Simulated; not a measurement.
The system is TiNi.

```
Ni Ti
1.0
     2.88370    0.00000    0.00000
     0.00000    4.10620    0.00000
    -0.64457    0.00000    4.62268
Ni Ti
2 2
Direct
  0.03870 0.75000 0.17480
  0.96130 0.25000 0.82520
  0.58870 0.25000 0.28160
  0.41130 0.75000 0.71840
```

Base run:

| Property | Result |
| --- | --- |
| Program | unnamed code |
| Functional | PBEsol |
| Potentials or basis | all-electron LAPW, scalar-relativistic |
| Cutoff | 296 eV |
| Density cutoff | 1183 eV |
| Basis error allowed | 0.001 eV/atom |
| k mesh | 9 × 7 × 6 |
| Occupations | fermi-dirac, width 0.05 eV |
| Spin | collinear spin, ferromagnetic start |
| Starting moments | [1.0, 1.0, 1.0, 1.0] μB |

Its results: pressure -5.9 GPa; net moment 0.00 μB per cell; largest force 0.143 eV/Å.

Q: The run is repeated on the same cell with these changes: functional from PBEsol to LDA; basis error allowed from 0.001 eV/atom to 0.002 eV/atom. What comes out?

A: Pressure -11.3 GPa; net moment 0.00 μB per cell; largest force 0.185 eV/Å.

Not every run made on this cell is shown here.

Wall-clock times with 4 atoms in the input: LDA band structure, 42 s; PBEsol single point, 54 s. They ran on 4 threads of Arm Neoverse V2. The times give a sense of scale, and aren't a controlled comparison. The hosts were shared with other jobs. The program was a development build.
